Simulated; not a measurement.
Crystal: Ti3Sn.

```
Sn Ti
1.0
     4.15693    0.00000    0.00000
     0.00000    4.15693    0.00000
     0.00000    0.00000    4.15693
Sn Ti
1 3
Cartesian
  0.0000 0.0000 0.0000
  0.0000 2.0785 2.0785
  2.0785 0.0000 2.0785
  2.0785 2.0785 0.0000
```

Measurements of this composition are mostly on another form, of space group No. 194.

```yaml
Program: an electronic-structure code
Task: relaxation of cell and atoms
Functional: PBEsol
Potentials_or_basis: built-in PAW
Cutoff: "420 eV (not typed: the program's choice for these potentials)"
k_mesh: 7 × 7 × 7
Occupations: fermi-dirac, width 0.05 eV
Spin: no spin polarisation
```

At the start: volume 17.96 Å³/atom.

Question: Where does the relaxation end?

Answer: It ends after 4 steps and the volume is 17.40 Å³/atom (-3.1 %); space group Pm-3m (No. 221, to 0.05 Å).

The path:
| step | energy change (eV) | largest force (eV/Å) | volume (Å³) |
| --- | --- | --- | --- |
| 1 | 0.0000 | 0.0000 | 71.83 |
| 2 | -0.0266 | 0.0000 | 69.75 |
| 3 | -0.0268 | 0.0000 | 69.58 |
| 4 | -0.0264 | 0.0000 | 69.58 |

Final structure:
```cif
data_structure
_symmetry_space_group_name_H-M 'P 1'
_symmetry_Int_Tables_number 1
_cell_length_a 4.1131
_cell_length_b 4.1131
_cell_length_c 4.1131
_cell_angle_alpha 90.000
_cell_angle_beta 90.000
_cell_angle_gamma 90.000
_cell_volume 69.58
loop_
_atom_site_label
_atom_site_type_symbol
_atom_site_fract_x
_atom_site_fract_y
_atom_site_fract_z
_atom_site_occupancy
Sn1 Sn 0.00000 0.00000 0.00000 1
Ti1 Ti 0.00000 0.50000 0.50000 1
Ti2 Ti 0.50000 0.00000 0.50000 1
Ti3 Ti 0.50000 0.50000 0.00000 1
```

Caveat: the plane-wave basis is chosen anew once the cell has moved, so the energies of steps on either side of that aren't comparable; the PAW data sets come from PBE, with cores solved anew for the run's functional, which leaves a small shift of forces and pressure.

The PBEsol cell relaxation behind this (4 atoms in its input) took 4.8 s of wall time on 2 threads of Intel Xeon 6975P-C (Granite Rapids), with a peak memory of 0.43 GiB. Command: `dft run input.yaml --threads 2 --pin off --max-ram 5632MiB --backend cpu --events-out ev --progress --plain --runs-dir out`. The host was shared with other jobs. The program was a development build.
